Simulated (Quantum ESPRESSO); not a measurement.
Crystal: MgTe.

```
Te Mg
1.0
     4.52000    0.00000    0.00000
    -2.26000    3.91443    0.00000
     0.00000    0.00000    7.33000
Te Mg
2 2
Cartesian
  2.2600 1.3048 6.4870
  0.0000 2.6096 2.8220
  2.2600 1.3048 3.6650
  0.0000 2.6096 0.0000
```

Base run:

```yaml
Program: Quantum ESPRESSO 7.5
Functional: PBEsol
Potentials_or_basis: PseudoDojo 0.4.1 SR PBEsol standard
Cutoff: 1143 eV
Density_cutoff: 4572 eV
k_mesh: 6 × 6 × 4
Occupations: fermi-dirac, width 0.05 eV
Spin: no spin polarisation
```

Its results: band gap on the k mesh 2.42 eV, direct; pressure 1.2 GPa; largest force 0.226 eV/Å.

Q: The run is repeated on the same cell with these changes: k mesh from 6 × 6 × 4 to 2 × 2 × 2. What comes out?

A: Band gap on the k mesh 2.38 eV, direct; pressure 2.6 GPa; largest force 0.218 eV/Å.

Caveats: some runs use coarse meshes; spin-orbit coupling is left out, which moves the levels of the heavy elements; on a mesh that holds Γ this program's dielectric tensor can be off by some percent beyond the error of the mesh (some runs).

A k mesh can miss the band edges.

Cost: of two timed runs behind this (inputs of 4 atoms), the shorter took 6.2 min of wall time and the longer 33 min, on one thread of Arm Neoverse V1. The hosts were shared with other jobs.
